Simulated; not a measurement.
# NbAs2 (C2/m): reference runs

Aim: a first look at NbAs2 with PBEsol, on the cell as given and on a disturbed one.

Everything below comes from runs of the program. Logs are shortened: lines on timing, memory, paths and dates and some standing lists are left out, and cuts for length are marked.

## Step 1: Starting point

The structure is monoclinic, space group C2/m (No. 12). The conventional cell has a = 9.368 Å, b = 3.396 Å, c = 7.799 Å, α = 90.00°, β = 119.42°, γ = 90.00°. Nb (site symmetry m) has 8 As at 2.66 to 2.74 Å and 1 Nb at 3.04 Å as nearest neighbours. As (site symmetry m) has 1 As at 2.44 Å and 3 Nb at 2.66 to 2.67 Å as nearest neighbours. Around As (site symmetry m) lie 5 Nb at 2.70 to 2.74 Å and 3 As at 2.98 to 3.07 Å.

## Step 2: Single point, PBEsol

File input.yaml:

```yaml
crystal:
  lattice:
    - [4.684, -1.698, 0.0]
    - [4.684, 1.698, 0.0]
    - [-3.8309299028, 0.0, 6.79325968]
  atoms:
    - { symbol: Nb, position: [0.8426, 0.8426, 0.8035] }
    - { symbol: Nb, position: [0.1574, 0.1574, 0.1965] }
    - { symbol: As, position: [0.14, 0.14, 0.528] }
    - { symbol: As, position: [0.86, 0.86, 0.472] }
    - { symbol: As, position: [0.5941, 0.5941, 0.8916] }
    - { symbol: As, position: [0.4059, 0.4059, 0.1084] }
hamiltonian:
  xc: pbesol
  pseudopotentials: { kind: paw }
kpoints:
  mp_grid: { grid: [9, 9, 4] }
scf:
  occupations: { method: fermi_dirac, width: 0.05 }
output:
  forces: true
  stress: true
  eigenvalues: true
  write_density: true
  write_potential: true
  elf: true
  volumetric_format: npy
```

Potentials or basis: built-in PAW.

The run is started by

```sh
$ dft run input.yaml --threads 2 --pin off --max-ram 5632MiB --backend cpu --events-out ev --progress --plain --runs-dir out
```

Log:

```text
Warning: RAYON_NUM_THREADS=2 ignored (pool sized by the plan → 2); use --threads N
Engine: dft, x86_64-unknown-linux-gnu
Pseudopotentials: kind: paw
Pseudopotential: Nb, paw, valence charge 13, recommended cutoff 420 eV (normal), Nb.paw
Pseudopotential: As, paw, valence charge 15, recommended cutoff 420 eV (normal), As.paw
Functional definition: PBEsol
  exchange = pbesol_x
  correlation = pbesol_c
Crystal: 6 atoms, lattice volume = 108.059 Å³
Basis set: ecut = 420 eV, 2131 PW (Γ), exchange–correlation on 72×72×108 points (8 copies of the dense FFT grid, shifted against one another)
Bands: 52, of which v1, the nominal top of the filled ones, is band 43 counted from 1 (42 counted from 0)
Symmetry: 4 space group operations
Space group: C2/m (ITA 12), of the structure as read, at distance tolerance 4.8e-5 Å
k-points: 95 of 324
Non-local potential: Nb, projectors of the file, l = 0: 3, l = 1: 2, l = 2: 2, l = 3: 1
Non-local potential: As, projectors of the file, l = 0: 2, l = 1: 2, l = 2: 3, l = 3: 1
PAW form: soft (Blöchl's): semilocal exchange-correlation on the pseudo side does not see the compensation charge
PAW frozen core: Nb, regenerated for the run's functional, and the local potential with it (the file was generated under x = pbe(κ = 0.804, μ = 0.2195149727645171), c = pbe(β = 0.06672455060314922))
PAW frozen core: As, regenerated for the run's functional, and the local potential with it (the file was generated under x = pbe(κ = 0.804, μ = 0.2195149727645171), c = pbe(β = 0.06672455060314922))
PAW one-centre angular grid: Nb, 590 points (default); XC on 64 Gauss nodes
PAW one-centre angular grid: As, 590 points (default); XC on 64 Gauss nodes
Initial density: superposition of atomic densities (neutral atoms: chi_scale 0, normalization atom), corrected by the library's trained network
Initial wavefunctions: pseudopotential atomic-orbital guess
Functional: x = pbesol(κ = 0.804, μ = 0.12345679012345678), c = pbesol(β = 0.046)
SCF iter   1: F=—  HF=-28246.537891 eV  |F-HF|=—  |Δ(HF+E_count)|=         —  Δρ=5.17e-3  dr2=1.51e-2  ethr=1.77e-3  ⟨swp⟩=6.2  Hψ=18191  notcnv=0  defer=4
preconditioner: auto → Kerker (q_TF=auto, 2.626 Å⁻¹)  [metal: Δε(μ)=0.090 eV  Ē_g=7.704 eV  σ=0.050 eV  W_gap=0.41  n_scr=30 (ndim 8)  ℏωp=19.6 eV  f_vac=0.000  D(μ)=0.56/eV (n_scr^D=2)]
SCF iter   2: F=—  HF=-28246.537116 eV  |F-HF|=—  |Δ(HF+E_count)|=   7.75e-4  Δρ=3.02e-3  dr2=5.65e-3  ethr=1.76e-5  ⟨swp⟩=1.5  Hψ=7424  notcnv=0  defer=68
SCF iter   3: F=—  HF=-28246.537650 eV  |F-HF|=—  |Δ(HF+E_count)|=   5.34e-4  Δρ=4.70e-4  dr2=3.17e-4  ethr=6.57e-6  ⟨swp⟩=2.0  Hψ=5698  notcnv=0  defer=68
SCF iter   4: F=—  HF=-28246.537596 eV  |F-HF|=—  |Δ(HF+E_count)|=   5.41e-5  Δρ=1.69e-4  dr2=6.88e-5  ethr=3.68e-7  ⟨swp⟩=2.0  Hψ=8621  notcnv=0  defer=68
SCF iter   5: F=—  HF=-28246.537687 eV  |F-HF|=—  |Δ(HF+E_count)|=   9.13e-5  Δρ=4.23e-5  dr2=6.21e-6  ethr=8.00e-8  ⟨swp⟩=2.0  Hψ=8637  notcnv=0  defer=68
SCF iter   6: F=—  HF=-28246.537685 eV  |F-HF|=—  |Δ(HF+E_count)|=   2.15e-6  Δρ=1.42e-5  dr2=4.17e-7  ethr=7.22e-9  ⟨swp⟩=2.0  Hψ=8641  notcnv=0  defer=68
SCF iter   7: F=-28246.537685 eV  HF=-28246.537685 eV  |F-HF|=1.33e-7  |Δ(HF+E_count)|=   1.72e-7  Δρ=5.12e-6  dr2=7.90e-8  ethr=1.16e-10  ⟨swp⟩=11.8  Hψ=33641  notcnv=0
SCF 1 converged in 7 iterations: F = -28246.537685 eV  dr2 = 7.90e-8
SCF converged after 7 iterations
Free energy (F): -28246.537685 eV
Harris-Foulkes:  -28246.537685 eV  (|F-HF|=1.33e-7)
Internal energy: -28246.532633 eV  (E = F + TS)
E sigma→0 (E₀):  -28246.535159 eV
Entropy (-TS):   -0.005052 eV (-0.842 meV/atom)
Fermi energy:    14.511099 eV
--- Per-component energies (eV) ---
  E_band       = -908.926795
  E_kinetic    = 1204.984475
  E_local      = -7369.839133  (includes V_loc(G=0)·N_el)
  E_nonlocal   = -2429.403061
  E_hartree    = 3863.562070
  E_xc         = -666.495938
  E_vxc        = -745.860800  (∫ρ·V_xc dr)
  E_paw        = -13209.252066  (= ΣΔE_a)
  E_vpaw       = 704.074626  (= ΣTr[D̂ρ^β])
  E_aug_tail   = 0.000045  (compensation charges beyond the density's cutoff)
  E_ewald      = -9644.332157
  E_core_change = 4.243133  (= ΣΔE_core)
  E_smearing   = -0.005052  (= −TS)
  E_closure    = 0.000000  (closes the sum)
  Σ components = -28246.537685   (vs F -28246.537685, Δ=0.00e0)
--- Forces (eV/Å), atoms counted from 1 ---
  atom   1  Nb     0.01335253    -0.00000000     0.10849118
  atom   2  Nb    -0.01335253     0.00000000    -0.10849118
  atom   3  As     0.18754369    -0.00000000     0.05249021
  atom   4  As    -0.18754369     0.00000000    -0.05249021
  atom   5  As    -0.02781075    -0.00000000     0.07801945
  atom   6  As     0.02781075     0.00000000    -0.07801945
  max |Σ_I F_I| component: 0.00e0 eV/Å
--- Stress (GPa, compression-positive) ---
       -1.952471      -0.000000      -0.106495
       -0.000000      -2.869390      -0.000000
       -0.106495      -0.000000      -2.286765
  P = ⅓ Tr σ = -2.3695 GPa (-23.695 kbar)
--- Band table (eV; the first three rows and the last of 95) ---
  k-point 0: bands = ["-40.3519", "-40.3234", "-21.1274", "-21.0668", "-21.0611", "-21.0452", "-21.0168", "-20.9852", "-20.9720", "-20.9717", "-20.9652", "-20.9411", "-20.8303", "-20.8184", "-20.8149", "-20.8135", "-20.7972", "-20.7887", "-20.7881", "-20.7870", "-20.7810", "-20.7666", "-16.6316", "-16.5140", "-16.4850", "-16.3959", "-16.3670", "-16.3068", "0.7096", "2.6444", "4.3477", "5.9689", "8.5447", "9.4255", "9.8930", "11.8539", "12.5726", "12.5755", "12.7297", "12.7497", "13.3998", "13.6433", "14.3137", "15.2870", "15.6874", "16.4397", "17.3200", "17.4689", "18.0750", "18.1280", "19.1372", "19.6221"]
  k-point 1: bands = ["-40.3517", "-40.3236", "-21.1274", "-21.0669", "-21.0611", "-21.0453", "-21.0168", "-20.9852", "-20.9720", "-20.9717", "-20.9652", "-20.9411", "-20.8302", "-20.8184", "-20.8149", "-20.8135", "-20.7973", "-20.7887", "-20.7881", "-20.7870", "-20.7809", "-20.7666", "-16.6223", "-16.5190", "-16.4835", "-16.3973", "-16.3656", "-16.3130", "0.8700", "2.2668", "4.5279", "5.9774", "8.7200", "9.7027", "9.8762", "11.8055", "11.9852", "12.4380", "12.7789", "12.9117", "13.6317", "13.6665", "13.8563", "15.3683", "15.9999", "16.1480", "17.2178", "17.2496", "18.0341", "18.2094", "19.1993", "19.4236"]
  k-point 2: bands = ["-40.3515", "-40.3238", "-21.1274", "-21.0669", "-21.0611", "-21.0454", "-21.0168", "-20.9852", "-20.9721", "-20.9718", "-20.9652", "-20.9410", "-20.8301", "-20.8184", "-20.8149", "-20.8135", "-20.7973", "-20.7887", "-20.7881", "-20.7869", "-20.7809", "-20.7667", "-16.6118", "-16.5250", "-16.4820", "-16.3985", "-16.3644", "-16.3193", "1.1344", "1.8319", "4.6564", "5.9819", "9.0666", "9.5838", "10.2782", "11.0715", "12.4443", "12.4472", "12.5030", "12.7700", "13.1953", "13.8975", "14.2886", "14.5697", "16.5764", "16.6544", "16.6615", "17.1609", "17.6908", "18.1999", "19.1988", "19.2797"]
  k-point 94: bands = ["-40.3498", "-40.3219", "-21.1349", "-21.1006", "-21.0368", "-21.0255", "-21.0059", "-20.9990", "-20.9764", "-20.9686", "-20.9545", "-20.9487", "-20.8278", "-20.8186", "-20.8172", "-20.8119", "-20.7975", "-20.7906", "-20.7896", "-20.7883", "-20.7768", "-20.7660", "-16.6233", "-16.5344", "-16.4765", "-16.4262", "-16.3914", "-16.3050", "2.4144", "2.5506", "3.6381", "3.8672", "9.0370", "9.1591", "11.7107", "12.0402", "12.4628", "12.5333", "12.8793", "13.3593", "13.5745", "13.9397", "14.3477", "14.3865", "15.9136", "16.2893", "16.5963", "17.2920", "17.5891", "17.5975", "18.0586", "18.6113"]
```

It took 13 s on 2 threads of AMD EPYC 7R13 (Zen 3), shared host; peak memory 0.73 GiB.

What came out:

| Quantity | Value |
| --- | --- |
| Free energy | -28246.5377 eV |
| Pressure | -2.4 GPa |
| Largest force | 0.195 eV/Å |
| Band gap on the k mesh | none (metal or under the smearing width) |

Forces in eV/Å, atoms in the order of the input:
```
Nb   0.013  0.000  0.108
Nb  -0.013  0.000 -0.108
As   0.188  0.000  0.052
As  -0.188  0.000 -0.052
As  -0.028  0.000  0.078
As   0.028  0.000 -0.078
```

Stress tensor (GPa, compression positive):
```
-1.95  0.00 -0.11
 0.00 -2.87  0.00
-0.11  0.00 -2.29
```

Caveat: the PAW data sets come from PBE, with cores solved anew for the run's functional, which leaves a small shift of forces and pressure.

## Step 3: Single point, PBEsol (atoms moved at random, drawn with an rms of 0.05 Å)

File input.yaml:

```yaml
crystal:
  lattice:
    - [4.684, -1.698, 0.0]
    - [4.684, 1.698, 0.0]
    - [-3.8309299028, 0.0, 6.79325968]
  atoms:
    - { symbol: Nb, position: [0.845213, 0.838686, 0.801404] }
    - { symbol: Nb, position: [0.142168, 0.16487, 0.193037] }
    - { symbol: As, position: [0.138401, 0.137662, 0.531457] }
    - { symbol: As, position: [0.867067, 0.862403, 0.477107] }
    - { symbol: As, position: [0.59029, 0.603203, 0.896925] }
    - { symbol: As, position: [0.413347, 0.401434, 0.104416] }
hamiltonian:
  xc: pbesol
  pseudopotentials: { kind: paw }
kpoints:
  mp_grid: { grid: [9, 9, 4] }
scf:
  occupations: { method: fermi_dirac, width: 0.05 }
output:
  forces: true
  stress: true
  eigenvalues: true
```

Potentials or basis: built-in PAW.

The run is started by

```sh
$ dft run input.yaml --threads 2 --pin off --max-ram 5632MiB --backend cpu --events-out ev --progress --plain --runs-dir out
```

Log:

```text
Warning: RAYON_NUM_THREADS=2 ignored (pool sized by the plan → 2); use --threads N
Engine: dft, x86_64-unknown-linux-gnu
Pseudopotentials: kind: paw
Pseudopotential: Nb, paw, valence charge 13, recommended cutoff 420 eV (normal), Nb.paw
Pseudopotential: As, paw, valence charge 15, recommended cutoff 420 eV (normal), As.paw
Functional definition: PBEsol
  exchange = pbesol_x
  correlation = pbesol_c
Crystal: 6 atoms, lattice volume = 108.059 Å³
Basis set: ecut = 420 eV, 2131 PW (Γ), exchange–correlation on 72×72×108 points (8 copies of the dense FFT grid, shifted against one another)
Bands: 52, of which v1, the nominal top of the filled ones, is band 43 counted from 1 (42 counted from 0)
Symmetry: 1 space group operations
Space group: P1 (ITA 1), of the structure as read, at distance tolerance 4.8e-5 Å
k-points: 163 of 324 (time reversal used)
Non-local potential: Nb, projectors of the file, l = 0: 3, l = 1: 2, l = 2: 2, l = 3: 1
Non-local potential: As, projectors of the file, l = 0: 2, l = 1: 2, l = 2: 3, l = 3: 1
PAW form: soft (Blöchl's): semilocal exchange-correlation on the pseudo side does not see the compensation charge
PAW frozen core: Nb, regenerated for the run's functional, and the local potential with it (the file was generated under x = pbe(κ = 0.804, μ = 0.2195149727645171), c = pbe(β = 0.06672455060314922))
PAW frozen core: As, regenerated for the run's functional, and the local potential with it (the file was generated under x = pbe(κ = 0.804, μ = 0.2195149727645171), c = pbe(β = 0.06672455060314922))
PAW one-centre angular grid: Nb, 590 points (default); XC on 64 Gauss nodes
PAW one-centre angular grid: As, 590 points (default); XC on 64 Gauss nodes
Initial density: superposition of atomic densities (neutral atoms: chi_scale 0, normalization atom), corrected by the library's trained network
Initial wavefunctions: pseudopotential atomic-orbital guess
Functional: x = pbesol(κ = 0.804, μ = 0.12345679012345678), c = pbesol(β = 0.046)
SCF iter   1: F=—  HF=-28246.456618 eV  |F-HF|=—  |Δ(HF+E_count)|=         —  Δρ=5.25e-3  dr2=1.78e-2  ethr=1.77e-3  ⟨swp⟩=6.2  Hψ=31279  notcnv=0  defer=8
preconditioner: auto → Kerker (q_TF=auto, 2.626 Å⁻¹)  [metal: Δε(μ)=0.101 eV  Ē_g=7.720 eV  σ=0.050 eV  W_gap=0.44  n_scr=30 (ndim 8)  ℏωp=19.6 eV  f_vac=0.000  D(μ)=0.45/eV (n_scr^D=0)]
SCF iter   2: F=—  HF=-28246.455241 eV  |F-HF|=—  |Δ(HF+E_count)|=   1.38e-3  Δρ=3.08e-3  dr2=6.64e-3  ethr=2.07e-5  ⟨swp⟩=1.0  Hψ=9877  notcnv=0  defer=122
SCF iter   3: F=—  HF=-28246.455567 eV  |F-HF|=—  |Δ(HF+E_count)|=   3.26e-4  Δρ=4.51e-4  dr2=2.96e-4  ethr=7.72e-6  ⟨swp⟩=2.0  Hψ=9805  notcnv=0  defer=122
SCF iter   4: F=—  HF=-28246.455510 eV  |F-HF|=—  |Δ(HF+E_count)|=   5.73e-5  Δρ=1.71e-4  dr2=6.23e-5  ethr=3.44e-7  ⟨swp⟩=2.0  Hψ=14802  notcnv=0  defer=122
SCF iter   5: F=—  HF=-28246.455599 eV  |F-HF|=—  |Δ(HF+E_count)|=   8.94e-5  Δρ=4.35e-5  dr2=6.12e-6  ethr=7.24e-8  ⟨swp⟩=2.0  Hψ=14816  notcnv=0  defer=122
SCF iter   6: F=—  HF=-28246.455597 eV  |F-HF|=—  |Δ(HF+E_count)|=   2.29e-6  Δρ=1.44e-5  dr2=4.83e-7  ethr=7.12e-9  ⟨swp⟩=2.0  Hψ=14817  notcnv=0  defer=122
SCF iter   7: F=-28246.455597 eV  HF=-28246.455597 eV  |F-HF|=1.40e-7  |Δ(HF+E_count)|=   1.65e-7  Δρ=5.03e-6  dr2=8.29e-8  ethr=1.16e-10  ⟨swp⟩=8.1  Hψ=35058  notcnv=0
SCF 1 converged in 7 iterations: F = -28246.455597 eV  dr2 = 8.29e-8
SCF converged after 7 iterations
Free energy (F): -28246.455597 eV
Harris-Foulkes:  -28246.455597 eV  (|F-HF|=1.40e-7)
Internal energy: -28246.451310 eV  (E = F + TS)
E sigma→0 (E₀):  -28246.453453 eV
Entropy (-TS):   -0.004287 eV (-0.714 meV/atom)
Fermi energy:    14.508322 eV
--- Per-component energies (eV) ---
  E_band       = -909.486836
  E_kinetic    = 1205.539019
  E_local      = -7395.344414  (includes V_loc(G=0)·N_el)
  E_nonlocal   = -2429.349212
  E_hartree    = 3875.881164
  E_xc         = -666.684136
  E_vxc        = -746.107234  (∫ρ·V_xc dr)
  E_paw        = -13209.298899  (= ΣΔE_a)
  E_vpaw       = 704.018678  (= ΣTr[D̂ρ^β])
  E_aug_tail   = 0.000046  (compensation charges beyond the density's cutoff)
  E_ewald      = -9631.438011
  E_core_change = 4.243133  (= ΣΔE_core)
  E_smearing   = -0.004287  (= −TS)
  E_closure    = -0.000000  (closes the sum)
  Σ components = -28246.455597   (vs F -28246.455597, Δ=0.00e0)
--- Forces (eV/Å), atoms counted from 1 ---
  atom   1  Nb     0.02169875     0.20129016     0.27987684
  atom   2  Nb     0.56035414    -0.54660050     0.74823795
  atom   3  As     0.68147237    -0.01081135    -0.23665509
  atom   4  As    -0.77140438     0.13077039    -0.61954719
  atom   5  As     0.03303099    -0.05774778    -0.25509026
  atom   6  As    -0.52519167     0.28310011     0.08319729
  max |Σ_I F_I| component: 3.98e-5 eV/Å
--- Stress (GPa, compression-positive) ---
       -1.026616      -0.385500      -0.234006
       -0.385500      -2.479000       0.019965
       -0.234006       0.019965      -1.630997
  P = ⅓ Tr σ = -1.7122 GPa (-17.122 kbar)
--- Band table (eV; the first three rows and the last of 163) ---
  k-point 0: bands = ["-40.3736", "-40.3217", "-21.1409", "-21.0828", "-21.0401", "-21.0308", "-21.0091", "-20.9880", "-20.9721", "-20.9596", "-20.9417", "-20.9202", "-20.8387", "-20.8296", "-20.8156", "-20.8134", "-20.8098", "-20.7996", "-20.7988", "-20.7937", "-20.7847", "-20.7726", "-16.6530", "-16.5282", "-16.4898", "-16.4164", "-16.3670", "-16.3098", "0.6853", "2.5581", "4.4033", "6.0128", "8.4881", "9.3547", "9.8011", "11.9021", "12.4914", "12.5620", "12.7258", "12.7391", "13.3375", "13.7729", "14.3431", "15.1986", "15.6623", "16.3393", "17.3875", "17.5119", "18.0718", "18.1603", "19.1098", "19.6225"]
  k-point 1: bands = ["-40.3735", "-40.3218", "-21.1409", "-21.0828", "-21.0402", "-21.0308", "-21.0091", "-20.9880", "-20.9721", "-20.9596", "-20.9417", "-20.9202", "-20.8387", "-20.8296", "-20.8156", "-20.8134", "-20.8098", "-20.7996", "-20.7988", "-20.7937", "-20.7847", "-20.7726", "-16.6445", "-16.5319", "-16.4888", "-16.4172", "-16.3663", "-16.3160", "0.8462", "2.1944", "4.5738", "6.0208", "8.6443", "9.6296", "9.7985", "11.7592", "12.0314", "12.3997", "12.7630", "12.8476", "13.6045", "13.7724", "13.9200", "15.3831", "15.9159", "16.0855", "17.2345", "17.3515", "17.9473", "18.1932", "19.2118", "19.5571"]
  k-point 2: bands = ["-40.3734", "-40.3219", "-21.1408", "-21.0828", "-21.0402", "-21.0308", "-21.0091", "-20.9880", "-20.9721", "-20.9596", "-20.9417", "-20.9202", "-20.8386", "-20.8296", "-20.8155", "-20.8134", "-20.8099", "-20.7996", "-20.7987", "-20.7937", "-20.7847", "-20.7727", "-16.6352", "-16.5364", "-16.4877", "-16.4180", "-16.3655", "-16.3222", "1.1172", "1.7610", "4.6986", "6.0248", "8.9836", "9.4519", "10.2896", "11.0004", "12.4115", "12.4168", "12.5327", "12.7195", "13.2146", "13.9549", "14.3910", "14.5753", "16.4538", "16.6504", "16.6909", "17.2751", "17.5318", "18.1629", "19.2781", "19.3385"]
  k-point 162: bands = ["-40.3596", "-40.3084", "-21.1406", "-21.0961", "-21.0376", "-21.0209", "-20.9987", "-20.9911", "-20.9763", "-20.9543", "-20.9440", "-20.9193", "-20.8390", "-20.8269", "-20.8187", "-20.8147", "-20.8037", "-20.8017", "-20.7972", "-20.7957", "-20.7834", "-20.7703", "-16.6385", "-16.5944", "-16.5668", "-16.5151", "-16.4596", "-16.2886", "2.7627", "3.5173", "4.4388", "4.9208", "8.7963", "9.2074", "9.7136", "10.6616", "10.9298", "11.5156", "12.1775", "12.4877", "12.9829", "13.1297", "13.5804", "15.0798", "16.0743", "16.2468", "16.6922", "17.1730", "17.8783", "18.1499", "18.6757", "19.0974"]
```

Run time: 27 s. Hardware: 2 threads of AMD EPYC 7R13 (Zen 3), shared host; peak memory 0.86 GiB.

Results:

```
Free energy            : -28246.4556 eV
Pressure               : -1.7 GPa
Largest force          : 1.083 eV/Å
Band gap on the k mesh : none (metal or under the smearing width)
```

Forces in eV/Å, atoms in the order of the input:
```
Nb   0.022  0.201  0.280
Nb   0.560 -0.547  0.748
As   0.681 -0.011 -0.237
As  -0.771  0.131 -0.620
As   0.033 -0.058 -0.255
As  -0.525  0.283  0.083
```

Levels at points of the mesh, in eV from the Fermi level:
```
            k point  band 39  band 40  band 41  band 42  band 43  band 44  band 45  band 46  band 47  band 48
 (0.00, 0.00, 0.00)    -1.78    -1.77    -1.17    -0.74    -0.17     0.69     1.15     1.83     2.88     3.00
(0.00, 0.00, -0.50)    -1.98    -1.79    -1.29    -0.55    -0.12     0.07     1.95     2.14     2.18     2.77
```

Caveat: the PAW data sets come from PBE, with cores solved anew for the run's functional, which leaves a small shift of forces and pressure.
